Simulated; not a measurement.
## InF3 under changes of volume

One of the cells (14.389 Å³/atom); the others are scaled copies at fixed shape and fractional positions:

```xyz
8
Lattice="2.6021 1.5023 4.9075 -2.6021 1.5023 4.9075 0.0000 -3.0047 4.9075" Properties=species:S:1:pos:R:3 pbc="T T T"
In    0.0000    0.0000    7.3613
In    0.0000    0.0000    0.0000
F    -0.7583    1.5023    8.5881
F    -1.6802    0.0945    6.1344
F     0.9219    1.4079    6.1344
F     0.7583   -1.5023    6.1344
F    -0.9219   -1.4079    8.5881
F     1.6802   -0.0945    8.5881
```

The cell comes from a database or a generator and needn't be the stable form of this composition.

| Quantity | Value |
| --- | --- |
| Program | unnamed code |
| Functional | PBE |
| Potentials or basis | built-in PAW |
| Cutoff | 420 eV (not typed: the program's choice for these potentials) |
| k mesh | 6 × 6 × 6 |
| Occupations | fermi-dirac, width 0.05 eV |
| Spin | no spin polarisation |

```tsv
volume (Å³/atom)	energy over the lowest point (meV/atom)	pressure (GPa)	gap on the mesh (eV)	largest force (eV/Å)
13.525	?	?	?	?
13.813	32.68	9.8	4.58	0.413
14.101	17.76	6.9	4.43	0.268
14.389	7.66	4.4	4.29	0.134
14.677	1.90	2.1	4.14	0.012
14.964	0.00	0.1	4.00	0.100
15.252	1.57	-1.8	3.87	0.202
```

Q: What does the run at 13.525 Å³/atom give?

A: Energy over the lowest point 53.07 meV/atom; pressure 13.0 GPa; gap on the mesh 4.71 eV; largest force 0.572 eV/Å.

Worked out: A Birch-Murnaghan fit of order 3 (a polynomial in V^(-2/3)) to the other rows has its minimum at 14.97 Å³/atom with B0 = V·E''(V) = 100 GPa and B' = 4.7 at fixed shape and positions, which overstates the stiffness. It gives 53.00 meV/atom at 13.525 Å³/atom, against the run's 53.07, and -dE/dV = 12.9 GPa, against 13.0. A straight line through the other rows of the gap, of slope -7.2 eV per unit of ln V, extrapolates to 4.73 eV, against the run's 4.71.

Energies are extrapolated to zero smearing.

Caveats: spin-orbit coupling is left out, which moves the levels of the heavy elements.

A mesh can miss the band edges.

Cost: 7 timed runs behind this (PBE single point; inputs of 8 atoms) needed 2.4 to 6.7 s of wall time each (median 6.1 s), on 4 threads of Intel Xeon Platinum 8259CL (Skylake/Cascade Lake). Launch command: `dft run input.yaml --threads 4 --pin off --max-ram 11264MiB --backend cpu --events-out ev --progress --plain --runs-dir out`. The hosts were shared, and the program was a development build.
